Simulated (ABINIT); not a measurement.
SrC2:

```
Sr C
1.0
    -2.05715    2.05715    3.38300
     2.05715   -2.05715    3.38300
     2.05715    2.05715   -3.38300
Sr C
1 2
Cartesian
  0.0000 0.0000 0.0000
  0.0000 0.0000 3.9784
  0.0000 0.0000 2.7876
```

Program: ABINIT 10.8.3 (patched build). Alike in all runs: task band structure; no spin polarisation; cell as given; k mesh 9 × 9 × 9; smearing fermi-dirac 0.05 eV.

Order these runs on this cell by their band gap on the k mesh, lowest first.
A. level PBEsol; potentials or basis PseudoDojo NC SR PBEsol v0.4.1 standard; cutoff (eV) 1116
B. level TB-mBJ; potentials or basis JTH PAW LDA v2.0; cutoff (eV) 626; fine-grid cutoff 1224.51 eV
C. level r2SCAN; potentials or basis JTH PAW PBE v2.0; cutoff (eV) 626; fine-grid cutoff 1224.51 eV

A (1.84 eV), C (2.22 eV), B (3.16 eV).

Caveats: the atomic spheres overlap (some runs); the constant c of TB-mBJ comes from the pseudo density here, which moves gaps by up to 0.3 eV between sets of potentials (some runs); forces of over 1 eV/Å show positions far from the minimum, so gaps and moduli don't describe the material at rest (some runs).

A k mesh can miss the band edges.

Wall times with 3 atoms in the input: PBEsol band structure, 77 s; r2SCAN band structure, 2 min; TB-mBJ band structure, 4.5 min. They ran on 4 MPI ranks of Arm Neoverse V2. Launch command: `mpirun --bind-to none -np 4 abinit run.abi > log 2>&1`. This isn't a like-for-like benchmark. The hosts were shared, so the times are rough.
